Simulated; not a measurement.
Level of theory: DFT PBE, scalar-relativistic, plane waves, PAW, and for the lanthanide a 4f-in-core norm-conserving potential. Cutoff 690 eV, Γ-centred meshes of about 0.25 Å⁻¹ or finer for metals and 0.3 Å⁻¹ for insulators (2π included), Gaussian smearing. No spin polarisation.

#1 is a structure of SmB₂ on record, a cell as deposited in COD. #2 is the lowest cell that a search over 22 trial structures found without seeing #1, relaxed at this level.

#1.

Space group P6/mmm (No. 191). a = 3.310 Å, b = 3.310 Å, c = 4.019 Å, α = 90.00°, β = 90.00°, γ = 120.00°
```
atom  site  symmetry       x       y       z
  Sm    1a     6/mmm  0.0000  0.0000  0.0000
   B    2d      -6m2  0.3333  0.6667  0.5000
```

#2.

Space group P6/mmm (No. 191). a = 3.325 Å, b = 3.325 Å, c = 4.019 Å, α = 90.00°, β = 90.00°, γ = 120.00°
```
atom  site  symmetry       x       y       z
  Sm    1a     6/mmm  0.0000  0.0000  0.0000
   B    2d      -6m2  0.3333  0.6667  0.5000
```

Question: Relax #1 in the same way. Is it the structure of #2, and which is lower?

Answer: #1 relaxes into the same structure; its volume changes by 0.9 % to 12.82 Å³/atom. The two are level, and the search found it.

Some candidate types were left out of the draw beforehand, so a known form may be missing.

The lanthanide is trivalent by construction, without f bands, f moments or other valences.

Run times: 3 of the runs behind this (PBE cell relaxation; inputs of 3 atoms) needed 33 to 39 s of wall time each, on one thread of Arm Neoverse V1. Launch command: `dft run input.yaml --threads 1 --pin off --max-ram 2816MiB --backend cpu --events-out ev --progress --plain --runs-dir out`. The hosts were shared, and the program was a development build.
